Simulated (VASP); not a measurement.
## LuAs under changes of volume

One of the cells (23.320 Å³/atom); the others are scaled copies at fixed shape and fractional positions:

```
Lu As
1.0
     0.00000    2.85699    2.85699
     2.85699    0.00000    2.85699
     2.85699    2.85699    0.00000
Lu As
1 1
Direct
  0.50000 0.50000 0.50000
  0.00000 0.00000 0.00000
```

The cell is a database's computed one.

- Program: VASP 6.6.1
- Functional: PBE
- Potentials or basis: VASP PAW PBE potentials, release 64 (Lu, As)
- Cutoff: 520 eV
- k mesh: 8 × 8 × 8
- Occupations: fermi-dirac, width 0.05 eV
- Spin: no spin polarisation

```tsv
volume (Å³/atom)	energy over the lowest point (meV/atom)	pressure (GPa)
21.491	?	?
21.948	18.75	5.0
22.405	7.33	3.0
23.320	0.00	-0.4
23.777	3.13	-1.8
24.234	10.20	-3.2
```

What does the run at 21.491 Å³/atom give?

Energy over the lowest point 36.06 meV/atom; pressure 7.1 GPa.

Worked out: A Birch-Murnaghan fit of order 3 (a polynomial in V^(-2/3)) to the other rows has its minimum at 23.22 Å³/atom with B0 = V·E''(V) = 79 GPa and B' = 4.1. It gives 36.09 meV/atom at 21.491 Å³/atom, against the run's 36.06, and -dE/dV = 7.2 GPa, against 7.1.

Energies are extrapolated to zero smearing.

Time and hardware: 6 timed runs behind this (PBE equation of state; inputs of 2 atoms) needed 32 to 42 s of wall time each (median 34 s), on one MPI rank of Intel Xeon Platinum 8488C (Sapphire Rapids). Launch command: `mpirun -np 1 vasp_std > vasp.out`. The hosts were shared, so the times are rough.
